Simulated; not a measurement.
## EuZn2As2: Zn on an As site + As on a Zn site

Level of theory: PBE, collinear spin, scalar-relativistic; plane waves to 420 eV (PAW set soft_2), k-mesh 3×3×3.

The relaxed host crystal (no gap at this level of theory):

```
As Eu Zn
1.0
     4.25006    0.00000    0.00000
    -2.12503    3.68066    0.00000
     0.00000    0.00000    7.04658
As Eu Zn
2 1 2
Direct
  0.66667 0.33333 0.73618
  0.33333 0.66667 0.26382
  0.00000 0.00000 0.00000
  0.66667 0.33333 0.36526
  0.33333 0.66667 0.63474
```

Supercell of 20 atoms, rows of the matrix [[0,0,-1],[0,-2,0],[-2,0,0]] times the cell vectors; Zn on an As site at (0.667, 0.333, 0.736); As on a Zn site at (0.667, -0.667, 0.365) in fractions of the cell above. Atoms are relaxed at the host's cell, from a start shaken by 0.03 Å near the defect.

Distances from the Zn atom (Å), by shell of the perfect crystal:

```csv
shell,perfect crystal,"relaxed, charge 0"
4 Zn,2.57 (2.56 to 2.61),2.50 (2.48 to 2.56)
3 Eu,3.08,3.07 (3.03 to 3.09)
```

```
charge  moment of the cell (μB)  gap of the cell on the mesh (eV)
     0                    28.02                              0.00
```

At charge 0 the unpaired electrons sit on atoms with moments (μB): 4 Eu of 6.69 to 6.73.

Formation energy of the neutral defect: 3.74 eV; no atoms are exchanged with the outside, so it hangs on no chemical potential.

Caveats: 4f shell without a U, which puts 4f levels too near the Fermi level; open f or d shells may hold a state above the lowest; small supercell, so energies and levels can be off by tenths of an eV; one random start near the defect, so other minima are possible.

Wall time of the runs, where recorded: PBE single point (20 atoms), 31 s; PBE cell relaxation (5 atoms), 35 s; PBE relaxation (20 atoms), 13 min. They ran on 8 threads of Arm Neoverse V1. Launch command: `dft run input.yaml --threads 8 --pin off --max-ram 14336MiB --backend cpu --events-out ev --progress --plain --runs-dir out`. The times give a sense of scale, and aren't a controlled comparison. The machines were shared, and the program was a development build.
